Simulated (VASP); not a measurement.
# Al26Si (a cell with a defect) in VASP: further runs, part 2 of 2

VASP 6.6.1. The steps go on from the part before.

### Step 3. Single point, PBE (grid = ENCUT=400 dk=0.9 cell=3x3x3 ISMEAR=1 SIGMA=0.1 LREAL=Auto EDIFF=1e-06)

Input file INCAR:

```
PREC = Accurate
ENCUT = 400
EDIFF = 1E-6
ISMEAR = 1
SIGMA = 0.1
LREAL = Auto
LASPH = True
NELM = 120
ALGO = Fast
ISIF = 2
LWAVE = False
LCHARG = False
GGA = PE
NBANDS = 68
```

Input file KPOINTS:

```
Automatic mesh
0
Gamma
  1 1 1
```

Input file POSCAR:

```
Al26Si
1.0
    0.0000000000      6.0744150000      6.0744150000
    6.0744150000      0.0000000000      6.0744150000
    6.0744150000      6.0744150000      0.0000000000
Si Al
1 26
Direct
    0.0000000000      0.0000000000      0.0000000000
    0.0000000000      0.0000000000      0.3333333333
    0.0000000000      0.0000000000      0.6666666667
    0.0000000000      0.3333333333      0.0000000000
    0.0000000000      0.3333333333      0.3333333333
    0.0000000000      0.3333333333      0.6666666667
    0.0000000000      0.6666666667      0.0000000000
    0.0000000000      0.6666666667      0.3333333333
    0.0000000000      0.6666666667      0.6666666667
    0.3333333333      0.0000000000      0.0000000000
    0.3333333333      0.0000000000      0.3333333333
    0.3333333333      0.0000000000      0.6666666667
    0.3333333333      0.3333333333      0.0000000000
    0.3333333333      0.3333333333      0.3333333333
    0.3333333333      0.3333333333      0.6666666667
    0.3333333333      0.6666666667      0.0000000000
    0.3333333333      0.6666666667      0.3333333333
    0.3333333333      0.6666666667      0.6666666667
    0.6666666667      0.0000000000      0.0000000000
    0.6666666667      0.0000000000      0.3333333333
    0.6666666667      0.0000000000      0.6666666667
    0.6666666667      0.3333333333      0.0000000000
    0.6666666667      0.3333333333      0.3333333333
    0.6666666667      0.3333333333      0.6666666667
    0.6666666667      0.6666666667      0.0000000000
    0.6666666667      0.6666666667      0.3333333333
    0.6666666667      0.6666666667      0.6666666667
```

Potentials or basis: VASP PAW PBE potentials, release 64 (Si, Al).

The run is started by

```bash
$ cat potpaw_PBE.64/Si/POTCAR potpaw_PBE.64/Al/POTCAR > POTCAR
$ mpirun -np 1 vasp_std > vasp.out
```

OUTCAR:

```text
PREC = Accurate
   ENCUT = 400
   EDIFF = 1E-6
   ISMEAR = 1
   LREAL = Auto
   LASPH = True
   NELM = 120
   ISIF = 2
   GGA = PE

 Found      1 irreducible k-points:

 Following reciprocal coordinates:
            Coordinates               Weight
  0.000000  0.000000  0.000000      1.000000
   k-points           NKPTS =      1   k-points in BZ     NKDIM =      1   number of bands    NBANDS=     68
   number of dos      NEDOS =    301   number of ions     NIONS =     27
   total plane-waves  NPLWV = 175616
   dimension x,y,z NGX =    56 NGY =   56 NGZ =   56
   dimension x,y,z NGXF=   112 NGYF=  112 NGZF=  112
   ions per type =               1  26
[... 132 lines left out ...]
  Total       -5.5559388     -5.5559388     -5.5559388      0.0000000      0.0000000      0.0000000
  in kB      -19.8575042    -19.8575042    -19.8575042      0.0000000      0.0000000      0.0000000
  external PRESSURE =     -19.8575042 kB  Pullay stress =       0.0000000 kB

 VOLUME and BASIS-vectors are now :
 -----------------------------------------------------------------------------
  energy-cutoff  :      400.00
  volume of cell :      448.27
      direct lattice vectors                 reciprocal lattice vectors
     0.000000000  6.074415000  6.074415000    -0.082312453  0.082312453  0.082312453
     6.074415000  0.000000000  6.074415000     0.082312453 -0.082312453  0.082312453
     6.074415000  6.074415000  0.000000000     0.082312453  0.082312453 -0.082312453

 POSITION                                       TOTAL-FORCE (eV/Angst)
 -----------------------------------------------------------------------------------
      0.00000      0.00000      0.00000         0.000000     -0.000000     -0.000000
      2.02480      2.02480      0.00000        -0.213385     -0.213385     -0.000000
      4.04961      4.04961      0.00000         0.213385      0.213385     -0.000000
      2.02480      0.00000      2.02480        -0.213385     -0.000000     -0.213385
      4.04961      2.02480      2.02480        -0.033920      0.033920      0.033920
      6.07442      4.04961      2.02480         0.000000      0.213385     -0.213385
[... 19 lines left out ...]
      6.07442      6.07442      8.09922         0.000000     -0.000000      0.001738
      8.09922      8.09922      8.09922         0.033920      0.033920      0.033920
 -----------------------------------------------------------------------------------
    total drift:                               -0.000000      0.000000     -0.000000

  FREE ENERGIE OF THE ION-ELECTRON SYSTEM (eV)
  ---------------------------------------------------
  free  energy   TOTEN  =       -87.9314445214 eV

  energy  without entropy=      -87.9231223714  energy(sigma->0) =      -87.92867047
```

Run time: 31 s. Hardware: 1 thread of Intel Xeon 6975P-C (Granite Rapids), shared host; peak memory 0.39 GiB.

The run converged, but some of its settings lie outside the range that counts as converged, so its numbers aren't taken as properties of the crystal.

What came out:

```
Free energy            : -87.9314 eV
Pressure               : -2.0 GPa
Largest force          : 0.302 eV/Å
Band gap on the k mesh : 0.91 eV, direct
```

### Step 4. Single point, PBE (grid = ENCUT=280 dk=0.35 cell=3x3x3 ISMEAR=1 SIGMA=0.1 LREAL=Auto EDIFF=1e-06)

INCAR: that of step 3 with these lines changed.

```diff
@@ -1,3 +1,3 @@
 PREC = Accurate
-ENCUT = 400
+ENCUT = 280
 EDIFF = 1E-6
```

Input file KPOINTS:

```
Automatic mesh
0
Gamma
  3 3 3
```

POSCAR is that of step 3.

Potentials or basis: VASP PAW PBE potentials, release 64 (Si, Al).

The run is started by

```bash
$ cat potpaw_PBE.64/Si/POTCAR potpaw_PBE.64/Al/POTCAR > POTCAR
$ mpirun -np 1 vasp_std > vasp.out
```

OUTCAR:

```text
PREC = Accurate
   ENCUT = 280
   EDIFF = 1E-6
   ISMEAR = 1
   LREAL = Auto
   LASPH = True
   NELM = 120
   ISIF = 2
   GGA = PE

 Found      4 irreducible k-points:

 Following reciprocal coordinates:
            Coordinates               Weight
  0.000000  0.000000  0.000000      1.000000
  0.333333  0.000000  0.000000      8.000000
  0.333333  0.333333  0.000000      6.000000
 -0.333333  0.333333  0.000000     12.000000
   k-points           NKPTS =      4   k-points in BZ     NKDIM =      4   number of bands    NBANDS=     68
   number of dos      NEDOS =    301   number of ions     NIONS =     27
   total plane-waves  NPLWV = 110592
   dimension x,y,z NGX =    48 NGY =   48 NGZ =   48
   dimension x,y,z NGXF=    96 NGYF=   96 NGZF=   96
   ions per type =               1  26
   NGX,Y,Z   is equivalent  to a cutoff of   9.29,  9.29,  9.29 a.u.
   NGXF,Y,Z  is equivalent  to a cutoff of  18.58, 18.58, 18.58 a.u.
 SYSTEM =  unknown system
   PREC   = accura    normal or accurate (medium, high low for compatibility)
   ISTART =      0    job   : 0-new  1-cont  2-samecut
   ICHARG =      2    charge: 1-file 2-atom 10-const
   ISPIN  =      1    spin polarized calculation?
   LNONCOLLINEAR =      F non collinear calculations
[... 64 lines left out ...]
      2      -1.0496      2.00000
      3      -0.2086      2.00000
      4      -0.2086      2.00000
      5      -0.2086      2.00000
      6      -0.1496      2.00000
[... 213 lines left out ...]
     52       9.7547     -0.00000
     53       9.9707      0.00000
 [bands above 53 left out]

------------------------ aborting loop because EDIFF is reached ----------------------------------------

  FORCE on cell =-STRESS in cart. coord.  units (eV):
  Direction    XX          YY          ZZ          XY          YZ          ZX
  --------------------------------------------------------------------------------------
  -------------------------------------------------------------------------------------
  Total       -2.1412414     -2.1412414     -2.1412414      0.0000000      0.0000000      0.0000000
  in kB       -7.6530200     -7.6530200     -7.6530200      0.0000000      0.0000000      0.0000000
  external PRESSURE =      -7.6530200 kB  Pullay stress =       0.0000000 kB

 VOLUME and BASIS-vectors are now :
 -----------------------------------------------------------------------------
  energy-cutoff  :      280.00
  volume of cell :      448.27
      direct lattice vectors                 reciprocal lattice vectors
     0.000000000  6.074415000  6.074415000    -0.082312453  0.082312453  0.082312453
     6.074415000  0.000000000  6.074415000     0.082312453 -0.082312453  0.082312453
     6.074415000  6.074415000  0.000000000     0.082312453  0.082312453 -0.082312453

 POSITION                                       TOTAL-FORCE (eV/Angst)
 -----------------------------------------------------------------------------------
      0.00000      0.00000      0.00000        -0.000000      0.000000      0.000000
      2.02480      2.02480      0.00000        -0.032347     -0.032347      0.000000
      4.04961      4.04961      0.00000         0.032347      0.032347      0.000000
      2.02480      0.00000      2.02480        -0.032347      0.000000     -0.032347
      4.04961      2.02480      2.02480        -0.057686      0.057686      0.057686
      6.07442      4.04961      2.02480        -0.000000      0.032347     -0.032347
[... 19 lines left out ...]
      6.07442      6.07442      8.09922        -0.000000      0.000000      0.101688
      8.09922      8.09922      8.09922         0.057686      0.057686      0.057686
 -----------------------------------------------------------------------------------
    total drift:                               -0.000000     -0.000000     -0.000000

  FREE ENERGIE OF THE ION-ELECTRON SYSTEM (eV)
  ---------------------------------------------------
  free  energy   TOTEN  =      -101.5421504007 eV

  energy  without entropy=     -101.5329492747  energy(sigma->0) =     -101.53908336
```

It took 40 s on 1 thread of Intel Xeon 6975P-C (Granite Rapids), shared host; peak memory 0.31 GiB.

The run converged, but some of its settings lie outside the range that counts as converged, so its numbers aren't taken as properties of the crystal.

Results:

```yaml
Free_energy: -101.5422 eV
Largest_force: 0.102 eV/Å
Band_gap_on_the_k_mesh: none (metal or under the smearing width)
```

Caveat: the cutoff is under 1.25 times the usual one of these potentials, so pressure, stress and relaxed cells hold a basis-set (Pulay) error.

### Step 5. Single point, PBE (grid = ENCUT=340 dk=0.35 cell=3x3x3 ISMEAR=1 SIGMA=0.1 LREAL=Auto EDIFF=1e-06)

INCAR: that of step 4 with these lines changed.

```diff
@@ -1,3 +1,3 @@
 PREC = Accurate
-ENCUT = 280
+ENCUT = 340
 EDIFF = 1E-6
```

KPOINTS is that of step 4.

POSCAR is that of step 4.

The run is started by

```bash
$ cat potpaw_PBE.64/Si/POTCAR potpaw_PBE.64/Al/POTCAR > POTCAR
$ mpirun -np 1 vasp_std > vasp.out
```

Wall time 56 s (1 thread of Intel Xeon 6975P-C (Granite Rapids), shared host); peak memory 0.37 GiB.

The run converged, but some of its settings lie outside the range that counts as converged, so its numbers aren't taken as properties of the crystal.

What came out:

| Property | Result |
| --- | --- |
| Free energy | -101.6422 eV |
| Pressure | -0.7 GPa |
| Largest force | 0.101 eV/Å |
| Band gap on the k mesh | none (metal or under the smearing width) |

### Step 6. Single point, PBE (grid = ENCUT=400 dk=0.35 cell=3x3x3 ISMEAR=1 SIGMA=0.1 LREAL=False EDIFF=1e-06)

Input file INCAR:

```
PREC = Accurate
ENCUT = 400
EDIFF = 1E-6
ISMEAR = 1
SIGMA = 0.1
LREAL = False
LASPH = True
NELM = 120
ALGO = Fast
ISIF = 2
LWAVE = False
LCHARG = False
GGA = PE
NBANDS = 68
```

KPOINTS is that of step 5.

POSCAR is that of step 5.

Potentials or basis: VASP PAW PBE potentials, release 64 (Si, Al).

The run is started by

```bash
$ cat potpaw_PBE.64/Si/POTCAR potpaw_PBE.64/Al/POTCAR > POTCAR
$ mpirun -np 1 vasp_std > vasp.out
```

Run time: 55 s. Hardware: 1 thread of Intel Xeon 6975P-C (Granite Rapids), shared host; peak memory 0.43 GiB.

These settings aren't checked as converged: the numbers below hold their error.

Results:

```yaml
Free_energy: -101.6665 eV
Pressure: -0.7 GPa
Largest_force: 0.101 eV/Å
Band_gap_on_the_k_mesh: none (metal or under the smearing width)
```
